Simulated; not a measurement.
Geometry optimisation: input, command and trajectory.

```yaml
crystal:
  lattice:
    - [-5.44370238, 5.44370238, -5.44370238]
    - [5.44370238, -5.44370238, -5.44370238]
    - [-5.44370238, -5.44370238, 5.44370238]
  atoms:
    - { symbol: Zn, position: [0.4952778966, 0.0019715174, 0.2511920494] }
    - { symbol: Si, position: [0.2475836831, 0.0007944688, 0.4982068818] }
    - { symbol: Si, position: [-0.0005141437, 0.0004963456, 0.7497616498] }
    - { symbol: Si, position: [0.7486238129, 0.7482995637, 0.2497823592] }
    - { symbol: Si, position: [0.7478647256, 0.0001216813, -0.0020545875] }
    - { symbol: Si, position: [0.49974868, 0.7495363019, 0.498150582] }
    - { symbol: Si, position: [0.2502758199, 0.7512956303, 0.7482595937] }
    - { symbol: Si, position: [-0.0005556095, 0.5004515388, 0.2498232641] }
    - { symbol: Si, position: [-0.0008289983, 0.7523610427, 0.0013720663] }
    - { symbol: Si, position: [0.7511570053, 0.5005162113, 0.5018020631] }
    - { symbol: Si, position: [0.4995294959, 0.5006104246, 0.7499155025] }
    - { symbol: Si, position: [0.246581055, 0.2491621631, 0.2498358032] }
    - { symbol: Si, position: [0.250950584, 0.5004424611, 0.0009397444] }
    - { symbol: Si, position: [-0.000294798, 0.2522862069, 0.5019390687] }
    - { symbol: Si, position: [0.7522254831, 0.2533104047, 0.7514653935] }
    - { symbol: Si, position: [0.4991534828, 0.2483603954, -0.0015786038] }
    - { symbol: Si, position: [0.749360133, 0.2516577087, 0.501855811] }
    - { symbol: Si, position: [0.4995707729, 0.2505086101, 0.7489764964] }
    - { symbol: Si, position: [0.2491360992, 0.2493303565, -0.0001443451] }
    - { symbol: Si, position: [-0.0013005182, 0.0005420424, 0.5000953639] }
    - { symbol: Si, position: [-0.002138712, 0.2506981493, 0.2499597876] }
    - { symbol: Si, position: [0.7499627128, 0.0008852872, 0.749050897] }
    - { symbol: Si, position: [0.4930904699, -0.0014371877, -0.0060586832] }
    - { symbol: Si, position: [0.2491341084, 0.7504113702, 0.4979368492] }
    - { symbol: Si, position: [0.2498467584, 0.0024459191, 0.2496871704] }
    - { symbol: Si, position: [0.0002630706, 0.7515193911, 0.7506500052] }
    - { symbol: Si, position: [0.7484958388, 0.750036716, -0.0005392993] }
    - { symbol: Si, position: [0.4992379764, 0.4994069556, 0.4996299161] }
    - { symbol: Si, position: [0.5057524155, 0.7506168361, 0.250441071] }
    - { symbol: Si, position: [0.2505137393, 0.5011840784, 0.75023812] }
    - { symbol: Si, position: [0.0009576451, 0.5022524108, 0.0016922392] }
    - { symbol: Si, position: [0.7496420016, 0.4988469979, 0.2499241585] }
  host:
    lattice:
      - [0.0, 2.72185119, 2.72185119]
      - [2.72185119, 0.0, 2.72185119]
      - [2.72185119, 2.72185119, 0.0]
    atoms:
      - { symbol: Si, position: [0.75, 0.75, 0.75] }
      - { symbol: Si, position: [0.5, 0.5, 0.5] }
total_charge: -2
basis:
  ecutwfc: 500
  xc_grid: 3
kpoints:
  mp_grid: { grid: [2, 2, 2], shift: [0.5, 0.5, 0.5] }
hamiltonian:
  xc: r2scan
scf:
  occupations: { method: gaussian, width: 0.01 }
output:
  forces: true
  stress: false
  eigenvalues: true
  charged_corrections:
    defect_position: [0.5, 0.0, 0.25]
    epsilon: [[11.7104, 0.0, 0.0], [0.0, 11.7104, 0.0], [0.0, 0.0, 11.7104]]
  write_density: true
  write_potential: true
  elf: true
  volumetric_format: npy
relax:
  adjacent_minimum: "off"
  f_tol: 0.025
  max_steps: 45
```

```bash
dft run input.yaml --threads 8 --pin off --max-ram 20480MiB --backend cpu --events-out ev --progress --plain --runs-dir out
```

The calculation used DFT r2SCAN, scalar-relativistic, plane waves, PAW.

The cell holds a point defect: Zn on a Si site (a), charge −2.

Of 4 frames 3 are shown, positions in Å and forces in eV/Å; the SCF threshold varies from step to step.

```xyz
32
Lattice="-5.4437 5.4437 -5.4437 5.4437 -5.4437 -5.4437 -5.4437 -5.4437 5.4437" Properties=species:S:1:pos:R:3:forces:R:3 pbc="T T T" step=1 free_energy_over_end_meV_per_atom=2.89
Zn   -4.0528    1.3180   -1.3395   -0.2271    0.4605   -0.2681
Si   -4.0555   -1.3686    1.3600    0.1881    0.0246   -0.0356
Si   -4.0760   -4.0870    4.0816   -0.0168    0.0004    0.0026
Si   -1.3615   -1.3580   -6.7891   -0.2254    0.2264   -0.0440
Si   -4.0593    4.0817   -4.0830    0.3542   -0.1502    0.1404
Si   -1.3520   -4.0716   -4.0890   -0.0390    0.2834   -0.0271
Si   -1.3459   -6.8007   -1.3790    0.1776    0.1309   -0.0306
Si    1.3674   -4.0873   -1.3613    0.0001    0.0013   -0.0061
Si    4.0927   -4.1076   -4.0836   -0.0373   -0.1731   -0.0415
Si   -4.0961   -1.3672   -4.0821   -0.1476   -0.0555   -0.0357
Si   -4.0764   -4.0882   -1.3621    0.0003    0.0652    0.0027
Si   -1.3460   -1.3741   -1.3386    0.0280   -0.0258    0.0697
Si    1.3530   -1.3633   -4.0852   -0.3279   -0.0495   -0.0965
Si   -1.3574   -4.1074    1.3606    0.0802   -0.1958    0.0499
Si   -6.8067   -1.3748   -1.3831   -0.0015   -0.0114   -0.1099
Si   -1.3566    1.3738   -4.0778    0.2026    0.1155   -0.1387
Si   -5.4413   -0.0226   -2.7173    0.1409    0.3039    0.0768
Si   -5.4330   -2.7214   -0.0060   -0.0226   -0.1714    0.0170
Si    0.0018   -0.0003   -2.7143    0.1530   -0.0394   -0.0406
Si   -2.7123   -2.7324    2.7265   -0.1102    0.0074   -0.0147
Si    0.0157   -2.7371    0.0076   -0.0018    0.0152   -0.0549
Si   -8.1554    0.0001   -0.0098   -0.1211   -0.0269    0.0389
Si   -2.6591    2.7250   -2.7094   -0.8485   -0.1905    0.0187
Si    0.0182   -5.4394   -2.7306    0.0007   -0.0010    0.0847
Si   -2.7060   -0.0124   -0.0142   -0.0337    0.0060    0.2349
Si    0.0033   -8.1759   -0.0062    0.1342    0.0253    0.0188
Si    0.0113   -0.0055   -8.1605    0.0130    0.0668   -0.0130
Si   -2.7189   -2.7208   -2.7165    0.0326   -0.1725   -0.0325
Si   -0.0304   -2.6963   -5.4760    0.6693   -0.5338    0.2395
Si   -2.7195   -5.4486   -0.0079   -0.0100    0.0649    0.0190
Si    2.7197   -2.7381   -2.7301   -0.0011    0.0080    0.0625
Si   -2.7258    0.0047   -5.4359   -0.0033   -0.0091   -0.0869
32
Lattice="-5.4437 5.4437 -5.4437 5.4437 -5.4437 -5.4437 -5.4437 -5.4437 5.4437" Properties=species:S:1:pos:R:3:forces:R:3 pbc="T T T" step=2 free_energy_over_end_meV_per_atom=0.23
Zn   -4.0639    1.3344   -1.3490   -0.0989    0.1947   -0.1217
Si   -4.0441   -1.3706    1.3621    0.0390    0.0284   -0.0193
Si   -4.0755   -4.0875    4.0822    0.0028   -0.0077    0.0003
Si   -1.3527   -1.3661   -6.7674   -0.0909    0.0879   -0.0667
Si   -4.0458    4.0779   -4.0831    0.0744   -0.0328    0.0335
Si   -1.3550   -4.0566   -4.0868    0.0111    0.0486   -0.0010
Si   -1.3525   -6.8098   -1.4001    0.0599    0.0607    0.0440
Si    1.3683   -4.0849   -1.3630    0.0036   -0.0123    0.0048
Si    4.0950   -4.1193   -4.0821   -0.0223   -0.0338   -0.0173
Si   -4.1073   -1.3674   -4.0834   -0.0171    0.0049   -0.0088
Si   -4.0744   -4.0877   -1.3622    0.0020    0.0018    0.0016
Si   -1.3514   -1.3666   -1.3288    0.0093   -0.0088    0.0000
Si    1.3383   -1.3641   -4.0858   -0.0592   -0.0247   -0.0204
Si   -1.3547   -4.1186    1.3583    0.0126   -0.0410    0.0175
Si   -6.7988   -1.3669   -1.3969   -0.0091   -0.0083   -0.0024
Si   -1.3530    1.3899   -4.0808    0.0362   -0.0068   -0.0474
Si   -5.4285    0.0007   -2.7164    0.0326    0.0619    0.0430
Si   -5.4287   -2.7215   -0.0108   -0.0192   -0.0137    0.0159
Si    0.0032    0.0028   -2.7151    0.0047   -0.0096   -0.0064
Si   -2.7074   -2.7352    2.7311   -0.0037    0.0102   -0.0014
Si    0.0163   -2.7352    0.0070   -0.0198    0.0140   -0.0293
Si   -8.1540    0.0012   -0.0096   -0.0048   -0.0132    0.0068
Si   -2.7138    2.7087   -2.7123   -0.1974   -0.0709    0.0349
Si    0.0188   -5.4370   -2.7325   -0.0382   -0.0344    0.0255
Si   -2.7199    0.0001   -0.0068    0.0430   -0.0439    0.0760
Si    0.0025   -8.1767   -0.0102    0.0011    0.0028   -0.0004
Si    0.0164   -0.0125   -8.1559   -0.0204    0.0159   -0.0042
Si   -2.7214   -2.7209   -2.7146    0.0169   -0.0186   -0.0124
Si    0.0098   -2.7297   -5.4601    0.1639   -0.1502    0.0516
Si   -2.7212   -5.4556   -0.0115    0.0209    0.0159    0.0058
Si    2.7205   -2.7360   -2.7328    0.0231    0.0206    0.0275
Si   -2.7260    0.0075   -5.4348    0.0436   -0.0367   -0.0301
32
Lattice="-5.4437 5.4437 -5.4437 5.4437 -5.4437 -5.4437 -5.4437 -5.4437 5.4437" Properties=species:S:1:pos:R:3:forces:R:3 pbc="T T T" step=4 free_energy_over_end_meV_per_atom=0.00
Zn   -4.0740    1.3546   -1.3611   -0.0018    0.0022   -0.0015
Si   -4.0416   -1.3664    1.3599    0.0013   -0.0001    0.0001
Si   -4.0745   -4.0888    4.0822    0.0002    0.0012   -0.0005
Si   -1.3527   -1.3665   -6.7723    0.0005   -0.0008   -0.0001
Si   -4.0414    4.0767   -4.0831    0.0007    0.0005   -0.0001
Si   -1.3525   -4.0548   -4.0842   -0.0002   -0.0003    0.0009
Si   -1.3528   -6.8105   -1.3953    0.0001    0.0006    0.0008
Si    1.3692   -4.0883   -1.3618    0.0000    0.0001   -0.0003
Si    4.0909   -4.1213   -4.0839    0.0004   -0.0010    0.0003
Si   -4.1079   -1.3661   -4.0833   -0.0001   -0.0002   -0.0003
Si   -4.0743   -4.0885   -1.3617   -0.0005    0.0006   -0.0003
Si   -1.3529   -1.3663   -1.3285    0.0000   -0.0001   -0.0012
Si    1.3358   -1.3667   -4.0842   -0.0004    0.0001    0.0007
Si   -1.3524   -4.1213    1.3603   -0.0004   -0.0008    0.0008
Si   -6.7961   -1.3662   -1.3954   -0.0005    0.0000    0.0012
Si   -1.3530    1.3888   -4.0832    0.0004   -0.0005   -0.0009
Si   -5.4247    0.0054   -2.7120    0.0001   -0.0004    0.0003
Si   -5.4281   -2.7215   -0.0087   -0.0001    0.0005    0.0016
Si    0.0021    0.0019   -2.7153    0.0001   -0.0006   -0.0009
Si   -2.7078   -2.7351    2.7287    0.0003    0.0012   -0.0011
Si    0.0157   -2.7348    0.0051    0.0002   -0.0004    0.0001
Si   -8.1511    0.0015   -0.0081   -0.0002    0.0005   -0.0002
Si   -2.7245    2.7054   -2.7117    0.0002    0.0003    0.0002
Si    0.0156   -5.4414   -2.7290   -0.0006   -0.0022    0.0009
Si   -2.7239    0.0046   -0.0110   -0.0013    0.0012   -0.0004
Si    0.0024   -8.1785   -0.0085   -0.0009    0.0002    0.0008
Si    0.0157   -0.0115   -8.1589   -0.0010   -0.0001   -0.0008
Si   -2.7212   -2.7213   -2.7152    0.0009   -0.0005   -0.0011
Si    0.0189   -2.7381   -5.4557    0.0001   -0.0001    0.0002
Si   -2.7208   -5.4554   -0.0083    0.0002    0.0002    0.0000
Si    2.7224   -2.7348   -2.7291    0.0012    0.0001    0.0011
Si   -2.7212    0.0021   -5.4383    0.0012   -0.0013   -0.0006
```

It took 55 s on 8 threads of Arm Neoverse V1, with other jobs on the host, peak memory 2.4 GiB.